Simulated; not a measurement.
A field-response calculation (clamped ions) of an 8-atom cell of ZrS₃ (P2_1/m) from a materials database with the program, at the level PBE. Cell and atoms come from a relaxation with r2SCAN+rVV10.

The input:
```yaml
crystal:
  lattice:
    - [5.151866962, 0.0, 0.0059364137]
    - [0.0, 3.6378872123, 0.0]
    - [-1.1712166314, 0.0, 8.9329232665]
  atoms:
    - { symbol: Zr, position: [0.2847266681, 0.75, 0.6545999586] }
    - { symbol: Zr, position: [0.7152733319, 0.25, 0.3454000414] }
    - { symbol: S, position: [0.8736667787, 0.75, 0.1683995212] }
    - { symbol: S, position: [0.1263332213, 0.25, 0.8316004788] }
    - { symbol: S, position: [0.2374318251, 0.25, 0.4455089382] }
    - { symbol: S, position: [0.7625681749, 0.75, 0.5544910618] }
    - { symbol: S, position: [0.5271957257, 0.25, 0.8283992555] }
    - { symbol: S, position: [0.4728042743, 0.75, 0.1716007445] }
kpoints:
  mp_grid: { grid: [4, 6, 2] }
hamiltonian:
  xc: pbe
scf:
  occupations: { method: fixed }
dielectric: {}
```

Run as `dft run input.yaml --threads 2 --pin off --max-ram 29491MiB --backend cpu --events-out ev --progress --plain --runs-dir out`. Wall time 2.6 min on 2 threads of AMD EPYC 7R13 Processor (Zen 3), with other jobs on the host; peak host memory 1.9 GiB.

What the program printed (shortened):
```
Functional definition: PBE
Crystal: 8 atoms, lattice volume = 167.445 Å³
Basis set: ecut = 420 eV, 3281 PW (Γ)
Bands: 38, of which v1, the nominal top of the filled ones, is band 30 counted from 1 (29 counted from 0)
Symmetry: 4 space group operations
k-points: 28 of 48 (irreducible under 1 space group operation, time reversal used)
preconditioner: auto → Resta (q_TF=auto, 2.299 Å⁻¹)  ε∞=6.1  [insulator: Δε(μ)=1.100 eV  ℏωp=19.0 eV]
SCF converged after 10 iterations
Free energy (F): -13789.827924 eV
Fermi energy:    7.376992 eV
--- Dielectric response (ions clamped): 3 representative field directions + reference, inside a basis on a mesh of 480 k-points ---
  ε∞ (high-frequency dielectric tensor):
        7.816097     0.000000     0.013173
        0.000000     9.282678     0.000000
        0.013173     0.000000     5.737065
  Born effective charges Z* (e; rows j = field, columns β = displacement):
    site 0:
         2.67801    0.00000    0.02500
         0.00000    5.69134    0.00000
         0.03319    0.00000    1.98303
    site 1:
         2.67801    0.00000    0.02500
         0.00000    5.69134    0.00000
         0.03319    0.00000    1.98303
    site 2:
        -0.19100    0.00000    0.08592
         0.00000   -1.62796    0.00000
         0.58277    0.00000   -0.46765
    site 3:
        -0.19100    0.00000    0.08592
         0.00000   -1.62796    0.00000
         0.58277    0.00000   -0.46765
    site 4:
        -2.11049    0.00000   -0.01671
         0.00000   -2.45918    0.00000
        -0.01268    0.00000   -1.04245
    site 5:
        -2.11049    0.00000   -0.01671
         0.00000   -2.45918    0.00000
        -0.01268    0.00000   -1.04245
    site 6:
        -0.37652    0.00000   -0.09420
         0.00000   -1.60421    0.00000
        -0.60328    0.00000   -0.47292
    site 7:
        -0.37652    0.00000   -0.09420
         0.00000   -1.60421    0.00000
        -0.60328    0.00000   -0.47292
  ε∞ is read to err by 4.3e-2, Z* by 4.7e-2 e
```

The clamped-ion dielectric constant comes out as a tensor with principal values 5.74, 7.82, 9.28. Born charges, averaged over directions: Zr +3.45, S -1.87 to -0.76 e.

No spin polarisation and no zero-point or thermal motion.
